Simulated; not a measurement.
KZnPO₄: field gradients at two levels of theory

Cell: a COD entry, ions relaxed with PBE at fixed cell.

Space group Pna2_1 (No. 33); a = 8.7305, b = 9.1651, c = 5.3539 Å.

```
site  Wyckoff  site symmetry       x       y       z
   K       4a              1  0.0040  0.2246  0.0262
  Zn       4a              1  0.3113  0.0898  0.5187
   P       4a              1  0.2100  0.4257  0.5234
 O13       4a              1  0.2785  0.2886  0.3939
 O17       4a              1  0.7193  0.5536  0.2901
 O21       4a              1  0.0352  0.4090  0.5475
 O25       4a              1  0.7462  0.4373  0.8647
```

One atom of each set is listed.

First run. Computed with an electronic-structure code: DFT, PBE, plane waves and PAW, scalar-relativistic, 420 eV cutoff, Γ-centred 3×3×4 k-points, Fermi–Dirac smearing 0.02 eV.

| site | V_zz (10²¹ V/m²) | η |
| --- | --- | --- |
| K | -1.72 | 0.56 |
| Zn | 3.03 | 0.29 |
| P | -0.22 | 0.79 |
| O13 | 9.86 | 0.39 |
| O17 | 9.32 | 0.54 |
| O21 | 11.12 | 0.07 |
| O25 | 9.48 | 0.46 |

Second run. The same atoms and settings, except that the gradients are read without the response of the frozen cores to their surroundings (frozen_core: stored), which the first run includes.

(1) What does the second run give?

## Answers

(1) 

| site | V_zz | η | change of V_zz |
| --- | --- | --- | --- |
| K | -1.68 | 0.55 | +0.04 |
| Zn | 2.92 | 0.30 | -0.11 |
| P | 0.25 | 0.91 | – |
| O13 | 10.15 | 0.39 | +0.29 |
| O17 | 9.59 | 0.54 | +0.27 |
| O21 | 11.46 | 0.07 | +0.34 |
| O25 | 9.76 | 0.46 | +0.28 |

The largest change of V_zz along a kept axis is on O21, from 11.12 to 11.46. In per cent, |V_zz| changes by -2 on K, -4 on Zn, +3 on O (all sites that start above 0.5). On P the largest principal value lies along another axis in the second run, so the two V_zz can't be compared directly.

Cost: of two timed runs behind this (inputs of 28 atoms), the shorter needed 2.2 min of wall time and the longer 8.4 min, on one thread of Arm Neoverse V2. Launch command: `dft run input.yaml --threads 1 --pin off --max-ram 3072MiB --backend cpu --events-out ev --progress --plain --runs-dir out`. The hosts were shared with other jobs. The program was a development build.
